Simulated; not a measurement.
Input for the program (plane-wave DFT, PAW):

```yaml
crystal:
  lattice:
    - [5.0941750699, 0.0, 0.0]
    - [-2.547087535, 4.4116850219, 0.0]
    - [0.0, 0.0, 3.078441984]
  atoms:
    - { symbol: Na, position: [0.0, 0.0, 0.0] }
    - { symbol: Hg, position: [0.3333333333, 0.6666666667, 0.5] }
    - { symbol: Hg, position: [0.6666666667, 0.3333333333, 0.5] }
basis:
  ecutwfc: 420
kpoints:
  mp_grid: { grid: [12, 12, 14] }
hamiltonian:
  xc: pbe
scf:
  occupations: { method: gaussian, width: 0.1 }
output:
  forces: true
  stress: true
  eigenvalues: true
  populations: true
```

Run as
```bash
dft run input.yaml --threads 1 --pin off --max-ram 1331MiB --backend cpu --events-out ev --progress --plain --runs-dir out
```

Computed with an electronic-structure code, DFT PBE, scalar-relativistic, plane waves, PAW.

Abridged output (final results; tables in files aren't shown):

```
SCF 1 converged in 7 iterations: F = -29113.972873 eV  dr2 = 2.28e-8
SCF converged after 7 iterations
Free energy (F): -29113.972873 eV
Harris-Foulkes:  -29113.972873 eV  (|F-HF|=1.00e-8)
Internal energy: -29113.968989 eV  (E = F + TS)
E sigma→0 (E₀):  -29113.970931 eV
Entropy (-TS):   -0.003884 eV (-1.295 meV/atom)
Fermi energy:    11.699775 eV
--- Per-component energies (eV) ---
  E_band       = -1064.738476
  E_kinetic    = 1330.747159
  E_local      = -6800.993582  (includes V_loc(G=0)·N_el)
  E_nonlocal   = 257.604499
  E_hartree    = 2823.987933
  E_xc         = -481.910023
  E_vxc        = -577.460927  (∫ρ·V_xc dr)
  E_paw        = -20151.343494  (= ΣΔE_a)
  E_vpaw       = -922.605805  (= ΣTr[D̂ρ^β])
  E_aug_tail   = 0.001808  (compensation charges beyond the density's cutoff)
  E_ewald      = -6092.063289
  E_smearing   = -0.003884  (= −TS)
--- Forces (eV/Å), atoms counted from 1 ---
  atom   1  Na     0.00000000     0.00000000     0.00000000
  atom   2  Hg     0.00000000     0.00000000     0.00000000
  atom   3  Hg     0.00000000     0.00000000     0.00000000
--- Stress (GPa, compression-positive) ---
        2.638514       0.000000       0.000000
        0.000000       2.638514       0.000000
        0.000000       0.000000       4.448063
  P = ⅓ Tr σ = 3.2417 GPa (32.417 kbar)
--- Band table (eV; the first three rows and the last of 152) ---
  k-point 0: bands = ["-103.4981", "-103.4953", "-51.9595", "-51.9595", "-51.9168", "-51.9168", "-51.8995", "-51.8926", "-41.0282", "-12.9370", "-12.9370", "-12.9288", "3.2934", "3.5383", "3.9907", "4.2705", "4.2705", "4.5429", "4.5429", "4.8202", "4.8202", "5.3187", "5.3187", "11.1755", "12.6114", "12.6114", "15.1206", "15.1206", "15.3664", "20.4950"]
  k-point 1: bands = ["-103.4980", "-103.4953", "-51.9593", "-51.9593", "-51.9167", "-51.9167", "-51.9012", "-51.8942", "-41.0278", "-12.9362", "-12.9362", "-12.9349", "3.3779", "3.5966", "4.0764", "4.2727", "4.2727", "4.5493", "4.5493", "4.7725", "4.7725", "5.2877", "5.2877", "11.2260", "12.7361", "12.7361", "15.2011", "15.2011", "15.4403", "19.4419"]
  k-point 2: bands = ["-103.4979", "-103.4952", "-51.9590", "-51.9590", "-51.9164", "-51.9164", "-51.9059", "-51.8989", "-41.0266", "-12.9519", "-12.9341", "-12.9341", "3.5155", "3.8809", "4.2755", "4.2755", "4.3218", "4.5672", "4.5672", "4.6474", "4.6474", "5.2025", "5.2025", "11.3849", "13.0929", "13.0929", "15.4376", "15.4376", "15.6594", "17.6250"]
  k-point 151: bands = ["-103.4959", "-103.4959", "-51.9604", "-51.9356", "-51.9356", "-51.9298", "-51.9298", "-51.9108", "-41.0199", "-13.0498", "-12.9225", "-12.9225", "3.7161", "3.7858", "4.1712", "4.1712", "4.2281", "4.2281", "4.8649", "5.5265", "5.5265", "5.6165", "9.7908", "9.7908", "12.0440", "12.0587", "12.0587", "16.3775", "19.4797", "19.4797"]
--- Löwdin populations: 3 sites ---
  site symbol q [e]
     0     Na      8.9172
     1     Hg     19.6361
     2     Hg     19.6361
  spilling = 0.016544 (of n_electrons = 49.000000)
```

The calculation finished and met its thresholds.

Spin–orbit coupling is left out, which can shift energies with elements as heavy as these.

The PBE single point behind this (3 atoms in its input) took 29 s of wall time on one thread (processor not recorded). The program was a development build.
